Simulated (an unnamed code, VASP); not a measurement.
## Two plane-wave programs on TiSe

The input INCAR:

```
SYSTEM = TiSe
  PREC = Accurate
  ENCUT = 520
  EDIFF = 1E-7
  ISMEAR = -1
  SIGMA = 0.05
  LREAL = .FALSE.
  LASPH = .TRUE.
  NELM = 80
  ALGO = Normal
  ISIF = 2
  LWAVE = .FALSE.
  LCHARG = .FALSE.
  GGA = PE
  NBANDS = 26
```

KPOINTS

```
regular mesh
0
G
  9 9 5
  0 0 0
```

File POSCAR:

```
TiSe
1.0
    3.6058343182      0.0000000000      0.0000000000
   -1.8029171591      3.1227441214      0.0000000000
    0.0000000000      0.0000000000      6.3018514918
Se Ti
2 2
Direct
    0.6666666667      0.3333333333      0.7500000000
    0.3333333333      0.6666666667      0.2500000000
    0.0000000000      0.0000000000      0.5000000000
    0.0000000000      0.0000000000      0.0000000000
```

Contents of input.yaml:

```yaml
crystal:
  lattice:
    - [3.6058343182, 0.0, 0.0]
    - [-1.8029171591, 3.1227441214, 0.0]
    - [0.0, 0.0, 6.3018514918]
  atoms:
    - { symbol: Se, position: [0.6666666667, 0.3333333333, 0.75] }
    - { symbol: Se, position: [0.3333333333, 0.6666666667, 0.25] }
    - { symbol: Ti, position: [0.0, 0.0, 0.5] }
    - { symbol: Ti, position: [0.0, 0.0, 0.0] }
hamiltonian:
  xc: pbe
  pseudopotentials: { kind: paw }
kpoints:
  mp_grid: { grid: [9, 9, 5] }
scf:
  occupations: { method: fermi_dirac, width: 0.05 }
output:
  forces: true
  stress: true
  eigenvalues: true
```

Change from the starting cell: volume scaled by 1.04.

Alike in both runs: task single point; functional PBE; k mesh 9 × 9 × 5; occupations fermi-dirac, width 0.05 eV; no spin polarisation.

```csv
,VASP,unnamed code
version,VASP 6.6.1,unnamed code
potentials or method,"VASP PAW PBE potentials, release 64 (Se, Ti_sv)",unnamed-code PAW
plane-wave cutoff (eV),520,420
valence electrons in the cell,36,56
```

The unnamed code gave:

| Quantity | Value |
| --- | --- |
| gap on the k mesh at the Fermi level (eV) | none |
| pressure (GPa) | -0.1 |
| largest component of the traceless stress (GPa) | 5.47 |

Q: What did VASP give for the same quantities?

A: gap on the k mesh at the Fermi level (eV): none; pressure (GPa): 0.1; largest component of the traceless stress (GPa): 5.48.

A gap of «none» marks a metal or a gap that the smearing closes. The two sets of potentials don't hold the same shells in valence.

How long it took:

|  | VASP | unnamed code |
| --- | --- | --- |
| wall time | not given | 2.5 s |
| run on | 1 core | 2 threads |
| processor | Intel Xeon Platinum 8488C (Sapphire Rapids) | Arm Neoverse V1 |
| launch command | `mpirun -np 1 vasp_std > vasp.out` | `dft run input.yaml --threads 2 --pin off --max-ram 5120MiB --backend cpu --events-out ev --progress --plain --runs-dir out` |

Each time is that of a single run on a shared host, so it is rough. A time includes anything else that the run computed. The unnamed code was a development build. These times show the scale of the cost.
